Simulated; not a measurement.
InP under changes of volume

One of the cells (25.728 Å³/atom); the others are scaled copies at fixed shape and fractional positions:

```
In P
1.0
     4.16811    0.00000    0.00000
    -2.08406    3.60969    0.00000
     0.00000    0.00000    6.83999
In P
2 2
Direct
  0.33333 0.66667 0.00020
  0.66667 0.33333 0.50020
  0.33333 0.66667 0.37480
  0.66667 0.33333 0.87480
```

Measurements of this composition are mostly on another form, of space group No. 216.

```yaml
Program: an electronic-structure code
Functional: PBE
Potentials_or_basis: built-in PAW
Cutoff: "420 eV (not typed: the program's choice for these potentials)"
k_mesh: 7 × 7 × 4
Occupations: fermi-dirac, width 0.05 eV
Spin: no spin polarisation
```

```tsv
volume (Å³/atom)	energy over the lowest point (meV/atom)	pressure (GPa)	gap on the mesh (eV)	largest force (eV/Å)
24.184	42.12	6.5	1.01	0.017
24.699	24.03	4.8	0.89	0.011
25.213	11.34	3.2	0.77	0.006
25.728	3.50	1.7	0.66	0.001
26.242	0.00	0.5	0.55	0.004
26.757	?	?	?	?
27.272	4.25	-1.7	0.33	0.011
```

Task: What does the run at 26.757 Å³/atom give?

Result: Energy over the lowest point 0.38 meV/atom; pressure -0.7 GPa; gap on the mesh 0.44 eV; largest force 0.008 eV/Å.

Worked out: A Birch-Murnaghan fit of order 3 (a polynomial in V^(-2/3)) to the other rows has its minimum at 26.44 Å³/atom with B0 = V·E''(V) = 60 GPa and B' = 4.6 at fixed shape and positions, which overstates the stiffness. It gives 0.38 meV/atom at 26.757 Å³/atom, against the run's 0.38, and -dE/dV = -0.7 GPa, against -0.7. A straight line through the other rows of the gap, of slope -5.64 eV per unit of ln V (its deformation potential), gives 0.44 eV, against the run's 0.44.

Energies are extrapolated to zero smearing.

Caveats: odd divisions of the mesh miss points on the zone boundary, where band edges often lie, so the gap on the mesh can be too wide; spin-orbit coupling is left out, which moves the levels of the heavy elements.

Run times: 7 timed runs behind this (PBE single point; inputs of 4 atoms) needed 7 to 15 s of wall time each (median 9.5 s), on one thread of Intel Xeon at 2.3 GHz. Launch command: `dft run input.yaml --threads 1 --pin off --max-ram 3584MiB --backend cpu --events-out ev --progress --plain --runs-dir out`. The hosts were shared, so the times are rough. The program was a development build.
